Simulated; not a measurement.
## Bands of Sn₂Ir

```yaml
crystal:
  lattice:
    - [0.00000, 3.16900, 3.16900]
    - [3.16900, 0.00000, 3.16900]
    - [3.16900, 3.16900, 0.00000]
  atoms:
    - { symbol: Sn, position: [0.25000, 0.25000, 0.25000] }
    - { symbol: Sn, position: [0.75000, 0.75000, 0.75000] }
    - { symbol: Ir, position: [0.00000, 0.00000, 0.00000] }
```

Atom numbers follow the list: Sn1, Sn2, Ir3.

The geometry is COD entry 9009019, unchecked; take it as a test cell.

Spin polarisation is left out, and whether a magnetic state lies lower isn't shown here.

Spin–orbit coupling is left out, though it moves levels of the heavy atoms by tenths of an eV or more.

Theory: DFT, PBE, all-electron LAPW, scalar-relativistic.

Numerical set-up: a Γ-centred 10×10×10 k mesh, Fermi–Dirac smearing of 0.03 eV, basis error target 1 meV/atom, no spin polarisation.

Points in fractions of the reciprocal vectors of this cell: Γ (0, 0, 0), X (0.5, 0, 0.5), U (0.625, 0.25, 0.625), K (0.375, 0.375, 0.75), L (0.5, 0.5, 0.5), W (0.5, 0.25, 0.75). The path joins them by straight lines in the order Γ–X–U–K–Γ–L–W–X; legs that retrace an earlier one aren't tabulated. Energies are in eV from the Fermi level.

(1) Metal or insulator at this level of theory?

(2) Tabulate bands 41 to 46, counted from the lowest band of the run, along the path.

Answers

(1) No gap opens: metallic or semimetallic.

(2) 
```tsv
k (1/Å)	point	band 41	band 42	band 43	band 44	band 45	band 46
0.00	Γ	-2.16	3.62	3.62	3.62	3.95	3.95
0.25		-1.18	1.78	1.81	1.81	3.96	4.22
0.50		-0.62	-0.01	-0.01	0.25	3.47	5.24
0.74		-1.87	-1.51	-1.51	1.09	3.37	7.10
0.99	X	-2.49	-2.19	-1.99	1.32	3.39	8.22
1.08		-2.47	-2.01	-1.93	1.38	3.46	7.82
1.17		-2.41	-1.75	-1.75	1.54	3.69	7.16
1.25		-2.32	-1.58	-1.50	1.73	4.11	6.42
1.34	U	-2.18	-1.53	-1.19	1.91	4.72	5.66
1.49		-2.18	-1.67	-0.88	2.27	4.50	5.18
1.65		-2.28	-1.74	-0.73	2.99	3.45	5.65
1.80		-2.18	-1.67	-0.88	2.27	4.50	5.18
1.95	K	-2.18	-1.53	-1.19	1.91	4.72	5.66
2.21		-1.78	-1.52	0.02	2.29	3.46	4.80
2.47		-1.67	-0.58	1.49	1.62	2.77	4.20
2.74		-1.12	1.00	1.87	2.92	3.60	3.99
3.00	Γ	-2.16	3.62	3.62	3.62	3.95	3.95
3.22		-1.40	1.45	2.68	2.68	3.85	4.17
3.43		-1.07	0.26	1.49	1.49	3.18	4.19
3.64		-2.24	0.45	0.45	1.06	2.75	4.19
3.86	L	-2.07	-0.05	-0.05	1.34	2.63	4.19
4.03		-2.14	-0.55	-0.19	1.58	3.20	4.53
4.21		-2.23	-1.20	-0.49	2.22	3.48	5.50
4.38		-2.28	-1.74	-0.73	2.99	3.45	5.65
4.56	W	-2.47	-2.03	-0.82	3.41	3.41	5.49
4.68		-2.47	-2.03	-0.93	2.49	4.56	4.68
4.81		-2.47	-2.04	-1.25	1.83	3.96	5.88
4.93		-2.48	-2.06	-1.74	1.45	3.53	7.27
5.06	X	-2.49	-2.19	-1.99	1.32	3.39	8.22
```

Run time: the run behind this (3 atoms in its input) took 34 s of wall time on one thread (processor not recorded). The command was `dft run input.yaml --threads 1 --pin off --max-ram 3072MiB --backend cpu --events-out ev --progress --plain --runs-dir out`. The program was a development build.
